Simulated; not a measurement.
Set up this calculation, as the native input.

```yaml
Task: relaxation of cell and atoms
Functional: revPBE
Dispersion: D3(BJ)
Potentials_or_basis: built-in PAW
Cutoff: "420 eV (not typed: the program's choice for these potentials)"
k_mesh: 6 × 6 × 6
Occupations: fermi-dirac, width 0.05 eV
Spin: no spin polarisation
```

The system is ZrO2.

```
CELL_PARAMETERS angstrom
5.42060 0.00000 0.00000
-1.93807 5.06841 0.00000
-1.70992 -2.48582 4.88659
ATOMIC_POSITIONS crystal
Zr 0.50000 0.00000 0.00000
Zr 0.68254 0.81711 0.49966
Zr 0.31746 0.18289 0.50034
O 0.32644 0.82661 0.23045
O 0.87397 0.03165 0.28554
O 0.46460 0.62533 0.71211
O 0.12603 0.96835 0.71446
O 0.53540 0.37467 0.28789
O 0.67356 0.17339 0.76955
```

The cell comes from a database or a generator and needn't be the stable form of this composition.

The input as run:

input.yaml

```yaml
crystal:
  lattice:
    - [5.4206002078, 0.0, 0.0]
    - [-1.9380668938, 5.0684057274, 0.0]
    - [-1.7099167322, -2.4858155556, 4.8865885436]
  atoms:
    - { symbol: Zr, position: [0.5, 0.0, 0.0] }
    - { symbol: Zr, position: [0.68253909, 0.81711481, 0.49966408] }
    - { symbol: Zr, position: [0.31746091, 0.18288519, 0.50033592] }
    - { symbol: O, position: [0.32644166, 0.82661231, 0.23044715] }
    - { symbol: O, position: [0.87397444, 0.03165411, 0.2855448] }
    - { symbol: O, position: [0.46459987, 0.62532707, 0.71210682] }
    - { symbol: O, position: [0.12602556, 0.96834589, 0.7144552] }
    - { symbol: O, position: [0.53540013, 0.37467293, 0.28789318] }
    - { symbol: O, position: [0.67355834, 0.17338769, 0.76955285] }
hamiltonian:
  xc: revpbe
  pseudopotentials: { kind: paw }
  dispersion: d3bj
kpoints:
  mp_grid: { grid: [6, 6, 6] }
scf:
  occupations: { method: fermi_dirac, width: 0.05 }
output:
  forces: true
  stress: true
  eigenvalues: true
relax:
  f_tol: 0.01
  max_steps: 40
  cell: { stress_tol: 0.05 }
```

Potentials or basis: built-in PAW.

Launch:

```console
$ dft run input.yaml --threads 4 --pin off --max-ram 11264MiB --backend cpu --events-out ev --progress --plain --runs-dir out
```

It gave:

The relaxed volume is 14.82 Å³/atom, the relaxed cell is a = 5.423 Å, b = 5.423 Å, c = 5.728 Å, α = 107.12°, β = 107.12°, γ = 111.66° and the space group after relaxing (to 0.05 Å) is C2/m (No. 12). The energy gained by relaxing is 1.5 meV/atom, the ionic steps are 8 and the pressure after relaxing is 0.0 GPa. The band gap on the k mesh is 4.02 eV, indirect (least direct gap 4.41 eV).

Caveat: the plane-wave basis is chosen anew once the cell has moved, so the energies of steps on either side of that aren't comparable; the pressure holds a Pulay correction of +0.5 GPa for the finite cutoff; the PAW data sets come from PBE, with cores solved anew for the run's functional, which leaves a small shift of forces and pressure.

It took 100 s on 4 threads of Arm Neoverse V1 (shared host), peak memory 0.82 GiB.
